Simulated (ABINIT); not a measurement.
Crystal: Mg3Sb2.

```
CELL_PARAMETERS angstrom
4.58200 0.00000 0.00000
-2.29100 3.96813 0.00000
0.00000 0.00000 7.24400
ATOMIC_POSITIONS crystal
Sb 0.66667 0.33333 0.76500
Sb 0.33333 0.66667 0.23500
Mg 0.00000 0.00000 0.00000
Mg 0.66667 0.33333 0.37000
Mg 0.33333 0.66667 0.63000
```

Base run:

| Property | Result |
| --- | --- |
| Program | ABINIT 10.8.3 (patched build) |
| Functional | PBEsol |
| Potentials or basis | JTH PAW PBE v2.0 |
| Cutoff | 408 eV |
| k mesh | 6 × 6 × 3 |
| Occupations | fermi-dirac, width 0.05 eV |
| Spin | no spin polarisation |

Its results: band gap on the k mesh 0.27 eV, indirect (least direct gap 1.11 eV); largest force 0.440 eV/Å.

Problem. After a change of settings the same cell gave: band gap on the k mesh 0.51 eV, indirect (least direct gap 1.10 eV); largest force 0.430 eV/Å. Which change was it?
A. k mesh from 6 × 6 × 3 to 4 × 4 × 2
B. functional from PBEsol to PBE
C. potentials or basis from JTH PAW PBE v2.0 to PseudoDojo NC SR PBEsol v0.4.1 standard; cutoff from 408 eV to 1143 eV; k mesh from 6 × 6 × 3 to 7 × 7 × 4
D. k mesh from 6 × 6 × 3 to 3 × 3 × 2

Solution. A.

Caveats: some runs use coarse meshes; the PAW data sets were made with another functional, which shifts forces and pressure a little; spin-orbit coupling is left out, which moves the levels of the heavy elements; an odd mesh through Γ misses points on the zone boundary, where band edges often lie (some runs).

Not every run made on this cell is shown here.

Run times: 8 timed runs behind this (inputs of 5 atoms) took 23 s to 1.7 min of wall time each (median 42 s), on 1 to 4 threads or MPI ranks of Arm Neoverse V2 or Intel Xeon 6975P-C (Granite Rapids). For example: PBE single point (3 runs), 23 to 58 s each on one thread; PBEsol single point (4 runs), 33 s to 1.7 min each on 1 to 4 threads or MPI ranks. This isn't a like-for-like benchmark. The hosts were shared, so the times are rough.
